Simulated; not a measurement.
The cell is the one relaxed in the Materials Project (mp-11249), not relaxed further here; entries there can be hypothetical.

LuAu: DFT, PBE, PAW with the program's default frozen-core files, scalar-relativistic.

```yaml
crystal:
  lattice:
    - [3.49664842, 0.0, 0.0]
    - [0.0, 3.49664842, 0.0]
    - [0.0, 0.0, 3.49664842]
  atoms:
    - { symbol: Lu, position: [0.5, 0.5, 0.5] }
    - { symbol: Au, position: [0.0, 0.0, 0.0] }
kpoints:
  mp_grid: { grid: [12, 12, 12] }
  band_path:
    path:
      - [0.0, 0.0, 0.0]
      - [0.0, 0.5, 0.0]
      - [0.5, 0.5, 0.0]
      - [0.0, 0.0, 0.0]
      - [0.5, 0.5, 0.5]
      - [0.0, 0.5, 0.0]
      - [0.5, 0.5, 0.5]
      - [0.5, 0.5, 0.0]
    npoints: 8
scf:
  occupations: { method: fermi_dirac, width: 0.05 }
hamiltonian:
  xc: pbe
  pseudopotentials: { kind: paw }
output:
  forces: true
  stress: true
  eigenvalues: true
  efg: { contact_densities: true }
  populations: true
  bader: true
  dos: { projected: true, de: 0.2, e_range: [-14, 8] }
```

Output:

```
Lu: projections on atomic orbitals take those of the free atom [Kr 4d10] 4f14 5s2 5p6 5d1 6s2, of charge +0.00 (hamiltonian.pseudopotentials.projection_atoms); the dataset's partial waves leave at most 5.1e-5 of an orbital's norm unspanned inside its sphere
Lu, Au: output.efg is read without spin–orbit coupling, which moves field gradients at and beside such atoms by some per cent and up to a factor of two; PAW files take it under magnetization.noncollinear and magnetization.spin_orbit
Engine: dft
Pseudopotentials: kind: paw
Pseudopotential: Lu, paw, valence charge 25, recommended cutoff 420 eV (normal)
Pseudopotential: Au, paw, valence charge 19, recommended cutoff 420 eV (normal)
Functional definition: PBE
  parameter kappa = 0.804
  parameter beta = 0.06672455060314922
  exchange = pbe_x(kappa = kappa, mu = beta*pi^2/3)
  correlation = pbe_c(beta = beta)
Crystal: 2 atoms, lattice volume = 42.752 Å³
Basis set: ecut = 420 eV, 847 PW (Γ), exchange–correlation on 48×48×48 points (8 copies of the dense FFT grid, shifted against one another)
Bands: 27, of which v1, the nominal top of the filled ones, is band 22 counted from 1 (21 counted from 0)
Symmetry: 48 space group operations
Space group: Pm-3m (ITA 221), of the structure as read, at distance tolerance 3.5e-5 Å
k-points: 84 of 1728
Non-local potential: Lu, projectors of the file, l = 0: 3, l = 1: 2, l = 2: 2, l = 3: 3
Non-local potential: Au, projectors of the file, l = 0: 3, l = 1: 2, l = 2: 2, l = 3: 1
PAW form: soft (Blöchl's): semilocal exchange-correlation on the pseudo side does not see the compensation charge
PAW one-centre angular grid: Lu, 590 points (default); XC on 64 Gauss nodes
PAW one-centre angular grid: Au, 590 points (default); XC on 64 Gauss nodes
Initial density: superposition of atomic densities (neutral atoms: chi_scale 0, normalization atom), corrected by the library's trained network
Initial wavefunctions: pseudopotential atomic-orbital guess
Functional: x = pbe(κ = 0.804, μ = 0.2195149727645171), c = pbe(β = 0.06672455060314922)
SCF iter   1: F=—  HF=-27883.466455 eV  |F-HF|=—  |Δ(HF+E_count)|=         —  Δρ=2.04e-3  dr2=1.92e-3  ethr=1.77e-3  ⟨swp⟩=5.2  Hψ=11563  notcnv=0
preconditioner: auto → Kerker (q_TF=auto, 2.741 Å⁻¹)  [metal: Δε(μ)=0.025 eV  Ē_g=12.070 eV  σ=0.050 eV  W_gap=0.12  n_scr=18 (ndim 8)  ℏωp=33.1 eV  f_vac=0.000  D(μ)=1.00/eV (n_scr^D=6)]
SCF iter   2: F=—  HF=-27883.465094 eV  |F-HF|=—  |Δ(HF+E_count)|=   1.36e-3  Δρ=9.24e-4  dr2=3.69e-4  ethr=4.36e-6  ⟨swp⟩=2.8  Hψ=5614  notcnv=0
SCF iter   3: F=—  HF=-27883.465110 eV  |F-HF|=—  |Δ(HF+E_count)|=   1.59e-5  Δρ=5.52e-4  dr2=1.77e-4  ethr=8.39e-7  ⟨swp⟩=3.0  Hψ=5107  notcnv=0
SCF iter   4: F=—  HF=-27883.465053 eV  |F-HF|=—  |Δ(HF+E_count)|=   5.76e-5  Δρ=3.30e-4  dr2=5.68e-5  ethr=4.02e-7  ⟨swp⟩=2.6  Hψ=4493  notcnv=0
SCF iter   5: F=—  HF=-27883.465025 eV  |F-HF|=—  |Δ(HF+E_count)|=   2.77e-5  Δρ=8.35e-5  dr2=3.51e-6  ethr=1.29e-7  ⟨swp⟩=2.0  Hψ=3818  notcnv=0
SCF iter   6: F=—  HF=-27883.465025 eV  |F-HF|=—  |Δ(HF+E_count)|=   1.86e-7  Δρ=2.58e-5  dr2=1.98e-7  ethr=7.98e-9  ⟨swp⟩=2.3  Hψ=4017  notcnv=0
SCF iter   7: F=-27883.465025 eV  HF=-27883.465025 eV  |F-HF|=2.05e-9  |Δ(HF+E_count)|=   6.08e-8  Δρ=4.93e-6  dr2=6.69e-9  ethr=2.27e-10  ⟨swp⟩=8.5  Hψ=13854  notcnv=0
SCF 1 converged in 7 iterations: F = -27883.465025 eV  dr2 = 6.69e-9
  greatest PAW one-centre occupation: 1.000 electrons in one spin orbital (limit 2), on the Au atom at site 1 (counted from 0), in its partial waves of l = 0
NSCF: frozen V_eff on 57 k-points
SCF converged after 7 iterations
Free energy (F): -27883.465025 eV
Harris-Foulkes:  -27883.465025 eV  (|F-HF|=2.05e-9)
Internal energy: -27883.456887 eV  (E = F + TS)
E sigma→0 (E₀):  -27883.460956 eV
Entropy (-TS):   -0.008137 eV (-4.069 meV/atom)
Fermi energy:    18.175510 eV
--- Per-component energies (eV) ---
  E_band       = -172.748917
  E_kinetic    = 1023.575510
  E_local      = -8094.982823  (includes V_loc(G=0)·N_el)
  E_nonlocal   = 646.887497
  E_hartree    = 3397.388582
  E_xc         = -448.035991
  E_vxc        = -535.952200  (∫ρ·V_xc dr)
  E_paw        = -17079.229021  (= ΣΔE_a)
  E_vpaw       = -7.049783  (= ΣTr[D̂ρ^β])
  E_aug_tail   = 0.001444  (compensation charges beyond the density's cutoff)
  E_ewald      = -7329.062084
  E_smearing   = -0.008137  (= −TS)
  E_closure    = -0.000000  (closes the sum)
  Σ components = -27883.465025   (vs F -27883.465025, Δ=0.00e0)
--- Forces (eV/Å), atoms counted from 1 ---
  atom   1  Lu     0.00000000    -0.00000000     0.00000000
  atom   2  Au    -0.00000000     0.00000000     0.00000000
  max |Σ_I F_I| component: 4.50e-29 eV/Å
--- Stress (GPa, compression-positive) ---
        3.162564       0.000000       0.000000
       -0.000000       3.162564       0.000000
        0.000000       0.000000       3.162564
  P = ⅓ Tr σ = 3.1626 GPa (31.626 kbar)
--- PAW observables at the nuclei: V_zz in 10²¹ V/m², potentials from the cell's mean, atoms counted from 1 ---
  atom   1  Lu V_zz =    -0.000000   η = 0.0000   by run symmetry: forbidden
            electrostatic potential = -13874.666763 V   contact ρ = 6964919.736176 e/Å³
  atom   2  Au V_zz =    +0.000000   η = 0.0000   by run symmetry: forbidden
            electrostatic potential = -16457.954739 V   contact ρ = 13078920.622030 e/Å³
--- Band table (eV; the first three rows and the last of 84) ---
  k-point 0: bands = ["-88.1134", "-39.5120", "-39.5120", "-39.5120", "-38.4284", "-9.0171", "-9.0171", "-9.0171", "9.7481", "12.2633", "12.2633", "12.8316", "12.8316", "12.8316", "12.8384", "12.8384", "12.8384", "12.8650", "13.6160", "13.6160", "13.6160", "19.4189", "19.4189", "23.4057", "23.4057", "23.4057", "24.0222"]
  k-point 1: bands = ["-88.1134", "-39.5129", "-39.5120", "-39.5120", "-38.4275", "-9.0347", "-9.0160", "-9.0160", "9.8697", "12.2750", "12.3228", "12.8263", "12.8263", "12.8360", "12.8372", "12.8372", "12.8490", "12.8522", "13.6109", "13.6109", "13.6414", "19.3525", "19.3945", "22.5932", "22.5932", "23.3630", "23.4724"]
  k-point 2: bands = ["-88.1134", "-39.5154", "-39.5118", "-39.5118", "-38.4252", "-9.0827", "-9.0130", "-9.0130", "10.2249", "12.3044", "12.4889", "12.8027", "12.8027", "12.8208", "12.8311", "12.8427", "12.8427", "12.9021", "13.5983", "13.5983", "13.7075", "19.1521", "19.1694", "21.6753", "21.6753", "22.6678", "23.2471"]
  k-point 83: bands = ["-88.1130", "-39.5202", "-39.5202", "-39.5202", "-38.4032", "-9.2120", "-9.2120", "-9.2120", "12.7775", "12.8264", "12.8264", "12.8264", "12.8674", "12.8674", "12.8674", "12.8724", "12.8724", "12.8724", "14.4009", "14.4009", "16.4565", "16.4565", "16.4565", "18.6212", "24.5389", "24.5389", "25.1594"]
--- Löwdin populations: 2 sites ---
  site symbol       q [e]
     0     Lu     25.1633
     1     Au     18.5644
  spilling = 0.006188 (of n_electrons = 44.000000)
--- Bader charges: 2 sites ---
  site symbol  charge [e]  shift [e]
     0     Lu      1.5864     0.0000
     1     Au     -1.5864     0.0000
  estimated error of the sums over rays = 2.9e-4 e
```

populations.tsv:

```
# site	symbol	l	j	q
# orbitals = lowdin
# n_electrons = 44.000000
# spilling = 0.006188
# projection_atom_Lu: [Kr 4d10] 4f14 5s2 5p6 5d1 6s2
0	Lu	0_5S	-	1.983688
0	Lu	0_6S	-	0.851834
0	Lu	1_5P	-	5.986871
0	Lu	2_5D	-	2.347341
0	Lu	3_4F	-	13.993563
1	Au	0_5S	-	1.970745
1	Au	0_6S	-	1.069592
1	Au	1_5P	-	5.984797
1	Au	2_5D	-	9.539298
```

bader_charges.tsv:

```
# site	symbol	x_ang	y_ang	z_ang	partial_charge_e	electrons	volume_ang3	relative_density_drop	shared_charge_e	partial_wave_shift_e
# quadrature_error_electrons = 2.9e-4
0	Lu	1.7483	1.7483	1.7483	1.58643	69.41357	15.14	-	1.58643	0.00000
1	Au	0.0000	0.0000	0.0000	-1.58643	80.58643	27.61	-	-1.58643	0.00000
```

Run time: the run behind this (2 atoms in its input) took 15 s of wall time on one thread (processor not recorded). The program was a development build.
